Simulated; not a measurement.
The system is CsI.

```
CELL_PARAMETERS angstrom
4.56670 0.00000 0.00000
0.00000 4.56670 0.00000
0.00000 0.00000 4.56670
ATOMIC_POSITIONS crystal
Cs 0.00000 0.00000 0.00000
I 0.50000 0.50000 0.50000
```

```yaml
Program: an electronic-structure code
Task: relaxation of cell and atoms
Functional: HSE06
Potentials_or_basis: built-in PAW
Cutoff: "420 eV (not typed: the program's choice for these potentials)"
k_mesh: 3 × 3 × 3
Occupations: fermi-dirac, width 0.05 eV
Spin: no spin polarisation
```

At the start: volume 47.62 Å³/atom.

Problem. How do energy, volume and symmetry change on relaxing?

Solution. It ends after 4 steps and the volume is 50.01 Å³/atom (+5.0 %); space group Pm-3m (No. 221, to 0.05 Å).

Step by step:
| step | energy change (eV) | largest force (eV/Å) | volume (Å³) |
| --- | --- | --- | --- |
| 1 | 0.0000 | 0.0000 | 95.24 |
| 2 | -0.0052 | 0.0000 | 96.92 |
| 3 | -0.0091 | 0.0000 | 100.01 |
| 4 | -0.0093 | 0.0000 | 100.01 |

Final structure:
```
CELL_PARAMETERS angstrom
4.64176 0.00000 0.00000
0.00000 4.64176 0.00000
0.00000 0.00000 4.64176
ATOMIC_POSITIONS crystal
Cs 0.00000 0.00000 0.00000
I 0.50000 0.50000 0.50000
```

Caveat: the k mesh is coarse (spacing up to 0.46 Å⁻¹), so the values aren't converged, least of all with exact exchange; the plane-wave basis is chosen anew once the cell has moved, so the energies of steps on either side of that aren't comparable; the PAW data sets come from PBE, with cores solved anew for the run's functional, which leaves a small shift of forces and pressure.

Run time: the HSE06 cell relaxation behind this (2 atoms in its input) took 2.5 min of wall time on 2 threads of Intel Xeon at 2.5 GHz (Skylake/Cascade Lake), with a peak memory of 0.83 GiB. Command: `dft run input.yaml --threads 2 --pin off --max-ram 5632MiB --backend cpu --events-out ev --progress --plain --runs-dir out`. The host was shared with other jobs. The program was a development build.
